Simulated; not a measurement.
Runs of the program on FeO2. The structure is trigonal, space group R-3m (No. 166). The conventional cell has a = 2.992 Å, b = 2.992 Å, c = 14.763 Å, α = 90.00°, β = 90.00°, γ = 120.00°. Fe (site symmetry -3m) has 6 O at 1.98 Å as nearest neighbours. O (site symmetry 3m) has 3 Fe at 1.98 Å as nearest neighbours. The cell comes from a database or a generator and needn't be the stable form of this composition.

```tsv
level	U	hubbard projectors	double counting	gap on the mesh (eV)	pressure (GPa)	moment (μB)	largest force (eV/Å)
PBEsol+U	Fe d U = 4 eV	ortho-atomic (the default)	fll (the default)	none	-5.9	4.00	(b)
PBEsol+U	Fe d U = 3 eV	ortho-atomic (the default)	fll (the default)	none	-7.4	4.00	0.54
PBEsol+U	Fe d U = 6 eV	ortho-atomic (the default)	fll (the default)	none	-2.7	4.00	(c)
PBEsol	-	-	-	none	-24.6	2.00	(d)
PBEsol+U	Fe d U = 8 eV	ortho-atomic (the default)	fll (the default)	none	(a)	4.00	0.03
```

Alike in all rows: task projected density of states; potentials or basis built-in PAW; spin collinear, ferromagnetic start; cell as given; k mesh 10 × 10 × 10; cutoff (eV) 420; smearing fermi-dirac 0.05 eV.

Fill in the values left out.

(a) 0.3; (b) 0.42; (c) 0.18; (d) 1.64.

Caveats: a cell with one magnetic atom can't hold antiferromagnetic order, which such compounds often take; the PAW data sets come from PBE, with cores solved anew for the run's functional, which leaves a small shift of forces and pressure; the magnetic or orbital state may not be the lowest (some runs); semilocal functionals often make such compounds metallic where correlation or magnetic order opens a gap, which also shifts bond lengths (some runs); forces of over 1 eV/Å show positions far from the minimum, so gaps and moduli don't describe the material at rest (some runs).

A gap of «none» marks a metal or a gap under the smearing width.

Runs at the PBE level aren't shown here.

Cost: 5 timed runs behind this (inputs of 3 atoms) needed 16 s to 2.6 min of wall time each (median 20 s), on 2 threads of Arm Neoverse V2. Launch command: `dft run input.yaml --threads 2 --pin off --max-ram 5632MiB --backend cpu --events-out ev --progress --plain --runs-dir out`. The hosts were shared with other jobs. The program was a development build.
